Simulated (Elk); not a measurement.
Crystal: MgBr2.

```xyz
3
Lattice="3.8100 0.0000 0.0000 -1.9050 3.2996 0.0000 0.0000 0.0000 6.2600" Properties=species:S:1:pos:R:3 pbc="T T T"
Br    1.9050    1.0999    4.6950
Br    0.0000    2.1997    1.5650
Mg    0.0000    0.0000    0.0000
```

Base run:

* Program: Elk 11.2.3 (patched build)
* Functional: LDA
* Potentials or basis: APW+lo
* rgkmax: 8
* k mesh: 8 × 8 × 5
* Occupations: fermi-dirac, width 0.05 eV
* Spin: no spin polarisation

Its results: band gap on the k mesh 3.94 eV, direct; largest force 0.490 eV/Å.

Question: The run is repeated on the same cell with these changes: functional from LDA to PBEsol. What comes out?

Answer: Band gap on the k mesh 4.13 eV, direct; largest force 0.378 eV/Å.

Caveats: the cell's inner coordinates are idealised or old, which leaves forces on the atoms.

Not every run made on this cell is shown here.

Wall-clock times with 3 atoms in the input: PBEsol band structure, 74 s; LDA band structure, 82 s. They ran on 4 threads of Intel Xeon at 2.5 GHz (Skylake/Cascade Lake). The times give a sense of scale, and aren't a controlled comparison. The hosts were shared with other jobs.
